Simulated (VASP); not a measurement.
# BP (P6_3mc) in VASP: single point with PBEsol

Aim: the single point of BP with PBEsol.

Program: VASP 6.6.1. These are calculated values, not measurements. Logs are shortened: lines on timing, memory, paths and dates and some standing lists are left out, and cuts for length are marked.

## 1. The structure

The structure is hexagonal, space group P6_3mc (No. 186). Conventional cell: a = 3.179 Å, b = 3.179 Å, c = 5.274 Å, α = 90.00°, β = 90.00°, γ = 120.00°. Around B (site symmetry 3m) lie 4 P at 1.95 to 1.97 Å. P (site symmetry 3m) has 4 B at 1.95 to 1.97 Å as nearest neighbours.

Measurements of this composition are mostly on another form, of space group No. 216.

## 2. Single point, PBEsol

INCAR

```
SYSTEM = BP
PREC = Accurate ; ENCUT = 520
EDIFF = 1E-6 ; ISMEAR = 0
SIGMA = 0.02 ; LREAL = .False.
LASPH = .True. ; NELM = 100
ALGO = Normal ; ISIF = 2
LWAVE = .False. ; LCHARG = .True.
GGA = PS ; LELF = .True.
LVHAR = .True. ; NBANDS = 16
```

KPOINTS

```
regular mesh
0
Gamma
  12 12 6
  0 0 0
```

POSCAR

```
BP
1.0
    3.1792999980      0.0000000000      0.0000000000
   -1.5896499990      2.7533545645      0.0000000000
    0.0000000000      0.0000000000      5.2744374090
B P
2 2
Direct
    0.6666666667      0.3333333333      0.5004522514
    0.3333333333      0.6666666667      0.0004522514
    0.6666666667      0.3333333333      0.8745477486
    0.3333333333      0.6666666667      0.3745477486
```

Potentials or basis: VASP PAW PBE potentials, release 64 (B, P).

Started as:

```bash
> cat potpaw_PBE.64/B/POTCAR potpaw_PBE.64/P/POTCAR > POTCAR
> mpirun -np 1 vasp_std > vasp.out
```

OUTCAR:

```text
SYSTEM = BP
   PREC = Accurate
   ENCUT = 520
   EDIFF = 1E-6
   ISMEAR = 0
   LREAL = .False.
   LASPH = .True.
   NELM = 100
   ISIF = 2
   GGA = PS

 ion  position               nearest neighbor table
   1  0.667  0.333  0.500-   4 1.95   4 1.95   4 1.95   3 1.97
   2  0.333  0.667  0.000-   3 1.95   3 1.95   3 1.95   4 1.97
   3  0.667  0.333  0.875-   2 1.95   2 1.95   2 1.95   1 1.97
   4  0.333  0.667  0.375-   1 1.95   1 1.95   1 1.95   2 1.97

  LATTYP: Found a hexagonal cell.
 ALAT       =     3.1792999980
 C/A-ratio  =     1.6589933043

  Lattice vectors:

 A1 = (   3.1792999980,   0.0000000000,   0.0000000000)
 A2 = (  -1.5896499990,   2.7533545645,   0.0000000000)
 A3 = (   0.0000000000,   0.0000000000,   5.2744374090)

Analysis of symmetry for initial positions (statically):
=====================================================================
 Subroutine PRICEL returns:
 Original cell was already a primitive cell.

 Routine SETGRP: Setting up the symmetry group for a
 hexagonal supercell.

 Subroutine GETGRP returns: Found 12 space group operations
 (whereof  6 operations were pure point group operations)
 out of a pool of 24 trial point group operations.

The static configuration has the point symmetry C_3v.
 The point group associated with its full space group is C_6v.

Analysis of symmetry for dynamics (positions and initial velocities):
=====================================================================
 Subroutine PRICEL returns:
 Original cell was already a primitive cell.

 Routine SETGRP: Setting up the symmetry group for a
 hexagonal supercell.

 Subroutine GETGRP returns: Found 12 space group operations
 (whereof  6 operations were pure point group operations)
 out of a pool of 24 trial point group operations.

The dynamic configuration has the point symmetry C_3v.
 The point group associated with its full space group is C_6v.

 Subroutine INISYM returns: Found 12 space group operations
 (whereof  6 operations are pure point group operations),
 and found     1 'primitive' translations

----------------------------------------------------------------------------------------

                                     Primitive cell

  volume of cell :      46.1711

  direct lattice vectors                    reciprocal lattice vectors
     3.179299998  0.000000000  0.000000000     0.314534646  0.181596663  0.000000000
    -1.589649999  2.753354564  0.000000000     0.000000000  0.363193325  0.000000000
     0.000000000  0.000000000  5.274437409     0.000000000  0.000000000  0.189593680

  length of vectors
     3.179299998  3.179299998  5.274437409     0.363193325  0.363193325  0.189593680

  position of ions in fractional coordinates (direct lattice)
     0.666666667  0.333333333  0.500452251
     0.333333333  0.666666667  0.000452251
     0.666666667  0.333333333  0.874547749
     0.333333333  0.666666667  0.374547749

  ion indices of the primitive-cell ions
   primitive index   ion index
                 1           1
                 2           2
                 3           3
                 4           4

----------------------------------------------------------------------------------------

 KPOINTS: regular mesh

Automatic generation of k-mesh.
 Grid dimensions read from file:
 generate k-points for:   12   12    6

 Generating k-lattice:

  Cartesian coordinates                     Fractional coordinates (reciprocal lattice)
     0.026211221  0.015133055  0.000000000     0.083333333 -0.000000000  0.000000000
     0.000000000  0.030266110  0.000000000     0.000000000  0.083333333  0.000000000
     0.000000000  0.000000000  0.031598947     0.000000000  0.000000000  0.166666667

  Length of vectors
     0.030266110  0.030266110  0.031598947

  Shift w.r.t. Gamma in fractional coordinates (k-lattice)
     0.000000000  0.000000000  0.000000000

 Subroutine IBZKPT returns following result:
 ===========================================

 Found     76 irreducible k-points:

 Following reciprocal coordinates:
            Coordinates               Weight
  0.000000  0.000000  0.000000      1.000000
  0.083333  0.000000  0.000000      6.000000
  0.166667 -0.000000  0.000000      6.000000
  0.250000  0.000000  0.000000      6.000000
  0.333333  0.000000  0.000000      6.000000
  0.416667  0.000000  0.000000      6.000000
[... 16 lines left out ...]
  0.250000  0.000000  0.166667     12.000000
  0.333333  0.000000  0.166667     12.000000
 [... further k-points ...]
   k-points           NKPTS =     76   k-points in BZ     NKDIM =     76   number of bands    NBANDS=     16
   number of dos      NEDOS =    301   number of ions     NIONS =      4
   total plane-waves  NPLWV =  23040
   dimension x,y,z NGX =    24 NGY =   24 NGZ =   40
   dimension x,y,z NGXF=    48 NGYF=   48 NGZF=   80
   ions per type =               2   2
   NGX,Y,Z   is equivalent  to a cutoff of  12.55, 12.55, 12.61 a.u.
   NGXF,Y,Z  is equivalent  to a cutoff of  25.10, 25.10, 25.22 a.u.
 SYSTEM =  BP
   PREC   = accura    normal or accurate (medium, high low for compatibility)
   ISTART =      0    job   : 0-new  1-cont  2-samecut
   ICHARG =      2    charge: 1-file 2-atom 10-const
   ISPIN  =      1    spin polarized calculation?
   LNONCOLLINEAR =      F non collinear calculations
   LSORBIT =      F    spin-orbit coupling
   LASPH  =      T    aspherical Exc in radial PAW
   ENCUT  =  520.0 eV  38.22 Ry    6.18 a.u.   5.91  5.91  9.81*2*pi/ulx,y,z
   NELM   =    100;   NELMIN=  2; NELMDL= -5     # of ELM steps
   EDIFF  = 0.1E-05   stopping-criterion for ELM
   LREAL  =      F    real-space projection
   EDIFFG = 0.1E-04   stopping-criterion for IOM
   NSW    =      0    number of steps for IOM
   IBRION =     -1    ionic relax: 0-MD 1-quasi-New 2-CG
   NFREE  =      0    steps in history (QN), initial steepest desc. (CG)
   ISIF   =      2    stress and relaxation
   ISYM   =      2    0-nonsym 1-usesym 2-fastsym
   POTIM  = 0.5000    time-step for ionic-motion
   TEBEG  =    0.0;   TEEND  =   0.0 temperature during run
   PSTRESS=    0.0 pullay stress
   NELECT =      16.0000    total number of electrons
   NUPDOWN=      -1.0000    fix difference up-down
   EMIN   =  10.00;   EMAX   =-10.00  energy-range for DOS
   EFERMI =   0.00;   METHOD = LEGACY
   ISMEAR =     0;   SIGMA  =   0.02  broadening in eV -4-tet -1-fermi 0-gaus
   EFERMI_NEDOS =   21; number of points for ismear=-14 and -15
   IALGO  =     38    algorithm
   IMIX   =      4    mixing-type and parameters
     AMIX     =   0.40;   BMIX     =  1.00
     AMIX_MAG =   1.60;   BMIX_MAG =  1.00
  volume/ion in A,a.u.               =      11.54        77.89
  Fermi-wavevector in a.u.,A,eV,Ry     =   1.149895  2.172987 17.990423  1.322259
  Thomas-Fermi vector in A             =   2.286562
   LORBIT       =      0    0 simple, 1 ext, 2 COOP (PROOUT), +10 PAW based schemes
   GGA     = PS    functional components
   LHFCALC =     F    Hartree Fock is set to
   AEXX    =    0.0000 exact exchange contribution
   IVDW    =     0    specifies the selected vdW correction
   LEPSILON=     F    determine dielectric tensor
   LRPA    =     F    only Hartree local field effects (RPA)
 non-spin polarized calculation
 Gauss-broadening in eV      SIGMA  =   0.02
  energy-cutoff  :      520.00
  volume of cell :       46.17
 maximum number of plane-waves:      1278
 NGX is ok and might be reduce to    24
   NGX = 11   NGY = 11   NGZ = 19

 number of electron      16.0000001 magnetization

 Free energy of the ion-electron system (eV)
  ---------------------------------------------------
  ext. energy  EPLUGINS =         0.00000000
  ---------------------------------------------------
  free energy    TOTEN  =       -27.31040126 eV

  energy without entropy =      -27.31040126  energy(sigma->0) =      -27.31040126

 E-fermi :   7.9490     XC(G=0): -11.0921

 val. band max:        7.8639957883   @ k =   0.0000   0.0000   0.0000
 cond. band min:       8.6806575343   @ k =   0.3333   0.3333   0.0000
 fundamental gap:      0.8166617460
 Fermi energy:         7.9490275577

 k-point     1 :       0.0000    0.0000    0.0000
  band No.  band energies     occupation
      1      -8.0726      2.00000
      2      -4.7753      2.00000
      3      -1.6554      2.00000
      4       5.7091      2.00000
      5       5.7091      2.00000
      6       7.4054      2.00000
[... 8 lines left out ...]
     15      15.7767      0.00000
     16      17.1011      0.00000

 k-point     2 :       0.0833    0.0000    0.0000
  band No.  band energies     occupation
      1      -7.9589      2.00000
      2      -4.6695      2.00000
      3      -1.5564      2.00000
      4       4.9563      2.00000
      5       5.4541      2.00000
      6       7.2235      2.00000
[... 8 lines left out ...]
     15      16.1480      0.00000
     16      16.2084      0.00000

 k-point     3 :       0.1667   -0.0000    0.0000
  band No.  band energies     occupation
      1      -7.6198      2.00000
      2      -4.3582      2.00000
      3      -1.2695      2.00000
      4       3.3994      2.00000
      5       4.8934      2.00000
      6       5.8854      2.00000
[... 8 lines left out ...]
     15      15.1184      0.00000
     16      16.7503      0.00000

 k-point     4 :       0.2500    0.0000    0.0000
  band No.  band energies     occupation
      1      -7.0641      2.00000
      2      -3.8672      2.00000
      3      -0.8475      2.00000
      4       1.7614      2.00000
      5       4.2798      2.00000
      6       4.3069      2.00000
[... 8 lines left out ...]
     15      16.4916      0.00000
     16      17.3611      0.00000
[... 324 lines left out ...]
 k-point    22 :       0.1667   -0.0000    0.1667
  band No.  band energies     occupation
      1      -7.4965      2.00000
      2      -4.8571      2.00000
      3      -0.5566      2.00000
      4       3.5151      2.00000
      5       4.9971      2.00000
      6       5.4087      2.00000
[... 8 lines left out ...]
     15      15.6255      0.00000
     16      17.1126      0.00000

 k-point    23 :       0.2500    0.0000    0.1667
  band No.  band energies     occupation
      1      -6.9422      2.00000
      2      -4.3496      2.00000
      3      -0.2034      2.00000
      4       1.9250      2.00000
      5       3.8323      2.00000
      6       4.4125      2.00000
[... 8 lines left out ...]
     15      16.2349      0.00000
     16      17.2732      0.00000

 k-point    24 :       0.3333    0.0000    0.1667
  band No.  band energies     occupation
      1      -6.1946      2.00000
      2      -3.7220      2.00000
      3      -0.3939      2.00000
      4       1.1693      2.00000
      5       2.2602      2.00000
      6       3.9418      2.00000
[... 8 lines left out ...]
     15      17.6410      0.00000
     16      18.0998      0.00000

 [... further k-points ...]

------------------------ aborting loop because EDIFF is reached ----------------------------------------

  FORCE on cell =-STRESS in cart. coord.  units (eV):
  Direction    XX          YY          ZZ          XY          YZ          ZX
  --------------------------------------------------------------------------------------
  -------------------------------------------------------------------------------------
  Total        0.0316105      0.0316105      0.0256244      0.0000000      0.0000000      0.0000000
  in kB        1.0969125      1.0969125      0.8891887      0.0000000      0.0000000      0.0000000
  external PRESSURE =       1.0276712 kB  Pullay stress =       0.0000000 kB

 VOLUME and BASIS-vectors are now :
 -----------------------------------------------------------------------------
  energy-cutoff  :      520.00
  volume of cell :       46.17
      direct lattice vectors                 reciprocal lattice vectors
     3.179299998  0.000000000  0.000000000     0.314534646  0.181596663  0.000000000
    -1.589649999  2.753354564  0.000000000     0.000000000  0.363193325  0.000000000
     0.000000000  0.000000000  5.274437409     0.000000000  0.000000000  0.189593680

 POSITION                                       TOTAL-FORCE (eV/Angst)
 -----------------------------------------------------------------------------------
      1.58965      0.91778      2.63960         0.000000      0.000000      0.000811
     -0.00000      1.83557      0.00239         0.000000     -0.000000      0.000811
      1.58965      0.91778      4.61275        -0.000000      0.000000     -0.000811
     -0.00000      1.83557      1.97553         0.000000     -0.000000     -0.000811
 -----------------------------------------------------------------------------------
    total drift:                               -0.000000      0.000000     -0.000113

  FREE ENERGIE OF THE ION-ELECTRON SYSTEM (eV)
  ---------------------------------------------------
  free  energy   TOTEN  =       -27.3104012631 eV

  energy  without entropy=      -27.3104012631  energy(sigma->0) =      -27.31040126
```

It took 20 s on 1 thread of Intel Xeon Platinum 8488C (Sapphire Rapids), shared host; peak memory 0.18 GiB.

Results:

```yaml
Free_energy: -27.3104 eV
Pressure: 0.1 GPa
Band_gap_on_the_k_mesh: 0.82 eV, indirect (least direct gap 2.68 eV)
```

Caveat: the PAW data sets were made with another functional, which shifts forces and pressure a little. A k mesh can miss the band edges.
